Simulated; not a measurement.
ZrB: the effect of functional

The system is ZrB.

```
CELL_PARAMETERS angstrom
0.00000 2.35560 2.35560
2.35560 0.00000 2.35560
2.35560 2.35560 0.00000
ATOMIC_POSITIONS crystal
Zr 0.00000 0.00000 0.00000
B 0.50000 0.50000 0.50000
```

The cell isn't the ideal one: volume scaled by 1.04.

Alike in all runs:

* Program: an electronic-structure code
* Task: single point
* Potentials or basis: all-electron LAPW, scalar-relativistic
* Cutoff: 239 eV (chosen from the basis error)
* Basis error allowed: 0.001 eV/atom
* k mesh: 10 × 10 × 10
* Occupations: fermi-dirac, width 0.05 eV
* Spin: no spin polarisation

```tsv
functional	pressure (GPa)
LDA	15.3
PBEsol	19.1
r2SCAN	?
```

Question: What does the run with functional r2SCAN give?

Answer: Pressure 25.8 GPa.

The runs don't all hold the same shells in valence.

Timing: 3 timed runs behind this (inputs of 2 atoms) needed 4.7 to 6.2 s of wall time each, on one thread of Intel Xeon Platinum 8488C (Sapphire Rapids). The hosts were shared with other jobs. The program was a development build.
